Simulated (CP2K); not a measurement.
Runs of CP2K 2026.2 on Al. It takes space group Fm-3m (No. 225, cubic). The conventional cell has a = 4.050 Å, b = 4.050 Å, c = 4.050 Å, α = 90.00°, β = 90.00°, γ = 90.00°. Al (site symmetry m-3m) is surrounded by 12 Al at 2.86 Å. 

```csv
task,level,potentials or basis,cell,smearing,EPS_DEFAULT,k points reduced by the point group,NGRIDS,basis sets,potentials,gap on the mesh (eV),pressure (GPa)
single point,r2SCAN+D3(BJ)+ATM,POTENTIAL_UZH Al GTH-SCAN-q3; TZVP-MOLOPT-SCAN-GTH basis,as given,fermi-dirac 0.05 eV,1.0E-9,yes,5,Al TZVP-MOLOPT-SCAN-GTH-q3,Al GTH-SCAN-q3 of POTENTIAL_UZH,none,-5.0
single point,r2SCAN+D4,POTENTIAL_UZH Al GTH-SCAN-q3; TZVP-MOLOPT-SCAN-GTH basis,as given,fermi-dirac 0.05 eV,1.0E-9,yes,5,Al TZVP-MOLOPT-SCAN-GTH-q3,Al GTH-SCAN-q3 of POTENTIAL_UZH,none,-4.7
band structure,PBE,POTENTIAL_UZH Al GTH-PBE-q3; TZVP-MOLOPT-PBE-GTH basis,as given,fermi-dirac 0.05 eV,1.0E-10,yes,4,Al TZVP-MOLOPT-PBE-GTH-q3,Al GTH-PBE-q3 of POTENTIAL_UZH,none,-0.7
single point,PBE,POTENTIAL_UZH Al GTH-PBE-q3; TZVP-MOLOPT-PBE-GTH basis,as given,gaussian 0.011 eV,1.0E-10,yes,4,Al TZVP-MOLOPT-PBE-GTH-q3,Al GTH-PBE-q3 of POTENTIAL_UZH,none,-0.7
single point,r2SCAN,POTENTIAL_UZH Al GTH-SCAN-q3; TZVP-MOLOPT-SCAN-GTH basis,as given,fermi-dirac 0.05 eV,1.0E-9,yes,5,Al TZVP-MOLOPT-SCAN-GTH-q3,Al GTH-SCAN-q3 of POTENTIAL_UZH,none,-3.6
band structure,LDA,GTH_POTENTIALS Al GTH-PADE-q3; TZVP-MOLOPT-PBE-GTH basis,as given,fermi-dirac 0.05 eV,1.0E-10,yes,5,Al TZVP-MOLOPT-PBE-GTH-q3,Al GTH-PADE-q3 of GTH_POTENTIALS,none,-4.3
single point,r2SCAN+rVV10,POTENTIAL_UZH Al GTH-SCAN-q3; TZVP-MOLOPT-SCAN-GTH basis,as given,fermi-dirac 0.05 eV,1.0E-9,yes,5,Al TZVP-MOLOPT-SCAN-GTH-q3,Al GTH-SCAN-q3 of POTENTIAL_UZH,none,-3.6
single point,r2SCAN+D3(BJ),POTENTIAL_UZH Al GTH-SCAN-q3; TZVP-MOLOPT-SCAN-GTH basis,as given,fermi-dirac 0.05 eV,1.0E-9,yes,5,Al TZVP-MOLOPT-SCAN-GTH-q3,Al GTH-SCAN-q3 of POTENTIAL_UZH,none,(a)
relaxation of cell and atoms,PBE,POTENTIAL_UZH Al GTH-PBE-q3; TZVP-MOLOPT-PBE-GTH basis,relaxed,fermi-dirac 0.05 eV,1.0E-10,-,4,Al TZVP-MOLOPT-PBE-GTH-q3,Al GTH-PBE-q3 of POTENTIAL_UZH,none,0.0
```

Alike in all rows: no spin polarisation; k mesh 11 × 11 × 11.

Problem. Fill in the values left out.

Solution. (a) -5.2.

Caveats: the basis of atomic orbitals isn't converged, which shifts pressures, moduli and gaps; pairwise dispersion overbinds metals, which lowers pressure and volume (some runs); the run breaks the cell's symmetry a little (some runs).

A gap of «none» marks a metal or a gap under the smearing width.

Cost: 9 timed runs behind this needed 35 s to 1.8 min of wall time each (median 40 s), on one thread of Arm Neoverse V2. For example: LDA band structure, 35 s; PBE band structure, 39 s; r2SCAN single point, 40 s; r2SCAN+D3(BJ) single point, 40 s; PBE single point, 43 s; PBE cell relaxation, 1.8 min. Launch command of the longest: `OMP_NUM_THREADS=1 cp2k.psmp -i al_vcrelax.inp -o al_vcrelax.out`. The times give a sense of scale, and aren't a controlled comparison. The hosts were shared with other jobs.
